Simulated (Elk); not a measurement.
Runs of Elk 11.2.3 (patched build) on HfN. The structure is cubic, space group Fm-3m (No. 225). Conventional cell: a = 4.512 Å, b = 4.512 Å, c = 4.512 Å, α = 90.00°, β = 90.00°, γ = 90.00°. Around Hf (site symmetry m-3m) lie 6 N at 2.26 Å. N (site symmetry m-3m) has 6 Hf at 2.26 Å as nearest neighbours. 

```tsv
task	level	potentials or basis	spin	k mesh	muffin-tin radii	gmaxvr	lmaxapw	nxlo	lorbcnd	rgkmax	gap on the mesh (eV)	V0 of scaled cells (Å³/atom)	B0 (GPa)
equation of state	revPBE+D4	APW+lo converged	off	7 × 7 × 7	N 1.56, Hf 2.42 bohr	20	10	2	yes	10	-	11.50	265
equation of state	revPBE+D3(BJ)	APW+lo converged	off	7 × 7 × 7	N 1.56, Hf 2.42 bohr	20	10	2	yes	10	-	(a)	275
single point	PBE	APW+lo converged	off	10 × 10 × 10	Hf 2.42, N 1.56 bohr	20	10	2	yes	10	none	-	-
equation of state	revPBE+D3	APW+lo converged	off	7 × 7 × 7	N 1.56, Hf 2.42 bohr	20	10	2	yes	10	-	11.45	275
single point	PBE	APW+lo	off	10 × 10 × 10	Hf 2.42, N 1.56 bohr	14	9	-	-	8	none	-	-
```

Alike in all rows: cell as given; smearing fermi-dirac 0.05 eV.

Estimate the missing entries.

(a) 11.47.

A k mesh can miss the band edges, and the runs leave out spin-orbit coupling on Hf.

A gap of «none» marks a metal or a gap under the smearing width.

Not every run made on this cell is shown here.

Wall time of the runs with 2 atoms in the input: PBE single point (2 runs), 12 to 41 s each on 4 threads of Arm Neoverse V1; revPBE+D4 equation of state, 3.8 min on 4 threads of Arm Neoverse N1. Each time covers all that its run computed. The hosts were shared with other jobs, which can slow a run.
